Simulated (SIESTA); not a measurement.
Runs of SIESTA 5.4.2 on YN. It takes space group F-43m (No. 216, cubic). Conventional cell: a = 5.296 Å, b = 5.296 Å, c = 5.296 Å, α = 90.00°, β = 90.00°, γ = 90.00°. Y (site symmetry -43m) is surrounded by 4 N at 2.29 Å. N (site symmetry -43m) is surrounded by 4 Y at 2.29 Å. The cell comes from a database or a generator and needn't be the stable form of this composition.

```csv
level,potentials or basis,gap on the mesh (eV),pressure (GPa),relaxed volume (Å³/atom)
BLYP,"PseudoDojo 0.4 standard (PBE files), DZP (energy shift 0.003 Ry; two zetas on semicore shells)",2.48,0.0,(a)
PW91,"PseudoDojo 0.4 standard (PBE files), DZP (energy shift 0.003 Ry; two zetas on semicore shells)",2.36,0.0,18.66
AM05,"PseudoDojo 0.4 standard (PBEsol files), DZP (energy shift 0.003 Ry; two zetas on semicore shells)",(c),0.0,18.21
revPBE,"PseudoDojo 0.4 standard (PBE files), DZP (energy shift 0.003 Ry; two zetas on semicore shells)",2.38,0.0,18.95
WC,"PseudoDojo 0.4 standard (PBEsol files), DZP (energy shift 0.003 Ry; two zetas on semicore shells)",2.33,0.0,(b)
PBEsol,"PseudoDojo 0.4 standard (PBEsol files), DZP (energy shift 0.003 Ry; two zetas on semicore shells)",2.34,0.0,18.16
LDA,"PseudoDojo 0.4 standard (LDA files), DZP (energy shift 0.003 Ry; two zetas on semicore shells)",2.34,-0.1,17.75
PBE,"PseudoDojo 0.4 standard (PBE files), DZP (energy shift 0.003 Ry; two zetas on semicore shells)",2.34,0.0,18.71
```

Alike in all rows: task relaxation of cell and atoms; no spin polarisation; cell relaxed; k mesh 5 × 5 × 5; smearing fermi-dirac 0.05 eV; grid cutoff 800 Ry; energy shift 0.003 Ry.

Task: Estimate the missing entries.

Result: (a) 19.33; (b) 18.18; (c) 2.39.

Caveats: an odd mesh through Γ misses points on the zone boundary, where band edges often lie; the basis of atomic orbitals isn't converged, which shifts pressures, moduli and gaps; the potentials were made for another functional, which shifts forces and pressure (some runs).

A k mesh can miss the band edges, and the runs leave out spin-orbit coupling on Y.

Run times: 8 timed runs behind this (inputs of 2 atoms) took 2.3 to 4.9 min of wall time each (median 3.1 min), on one thread of AMD EPYC 7R43 (Zen 3). For example: PBEsol cell relaxation, 2.3 min; AM05 cell relaxation, 2.8 min; LDA cell relaxation, 3.1 min; revPBE cell relaxation, 3.1 min; BLYP cell relaxation, 3.7 min; PBE cell relaxation, 4.9 min. Launch command of the longest: `siesta YN.fdf > YN.out 2>&1`. This isn't a like-for-like benchmark. The hosts were shared, so the times are rough.
